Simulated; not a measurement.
# Defects and dopants in Gd2InNi2

Calculated with a plane-wave PAW code (scalar-relativistic, PAW set soft_2), not measured. The host crystal, relaxed (Kohn–Sham gap 0.00 eV):

```cif
data_structure
_symmetry_space_group_name_H-M 'Cmmm'
_symmetry_Int_Tables_number 65
_cell_length_a 3.9175
_cell_length_b 14.3344
_cell_length_c 3.7636
_cell_angle_alpha 90.000
_cell_angle_beta 90.000
_cell_angle_gamma 90.000
_cell_volume 211.34
loop_
_atom_site_label
_atom_site_type_symbol
_atom_site_symmetry_multiplicity
_atom_site_Wyckoff_symbol
_atom_site_fract_x
_atom_site_fract_y
_atom_site_fract_z
_atom_site_occupancy
Gd1 Gd 4 j 0.50000 0.13744 0.50000 1
In1 In 2 a 0.00000 0.00000 0.00000 1
Ni1 Ni 4 i 0.50000 0.30075 0.00000 1
```

Atoms are relaxed in small periodic supercells at the host's cell. Formation energies are those of the neutral defect, with atoms from and to the elements' standard states and no corrections; they are left out where an element with a U changes, an open 4f shell is known to end too high at times, atoms moved far or the cell holds a carrier in a band. Distances are those to the atoms of the nearest element, out to 1.25 times the shortest (mean and range); atoms of other elements can lie among them. They are left out where the atom moved off its site or the cell is too small to hold the shell. Moments under 0.05 μB aren't shown.

```csv
defect,method,host atoms,formation energy (eV),"nearest element, host → defect (Å)",notes
Li interstitial,PBE,20,1.67,2 In: 2.15 → 2.42,a
F interstitial,PBE,20,-3.36,–,a
Gd vacancy,PBE,20,3.27,6 Ni: 2.91 (2.86 to 3.00) → 2.87 (2.78 to 3.04),–
```

Notes: a, one start site alone, and another structure may lie lower.

Among the PBE rows the formation energy rises in the order F interstitial (-3.36), Li interstitial (1.67), Gd vacancy (3.27).

Caveats: Gd without a U keeps its half-filled shell, but its 4f levels lie too near the Fermi level; one start alone; open f or d shells may hold a state above the lowest; small cells.

Wall-clock times, where recorded: PBE single point (3 runs, 20 atoms), 27 to 72 s each; PBE cell relaxation (3 runs, 5 atoms), 42 s to 1.9 min each; PBE relaxation (3 runs, 19 to 21 atoms), 3.9 to 32 min each. They ran on 8 threads of various Arm Neoverse and Intel Xeon processors. Launch command: `dft run input.yaml --threads 8 --pin off --max-ram 14336MiB --backend cpu --events-out ev --progress --plain --runs-dir out`. The times give a sense of scale, and aren't a controlled comparison. The machines were shared with other jobs. The program was a development build.
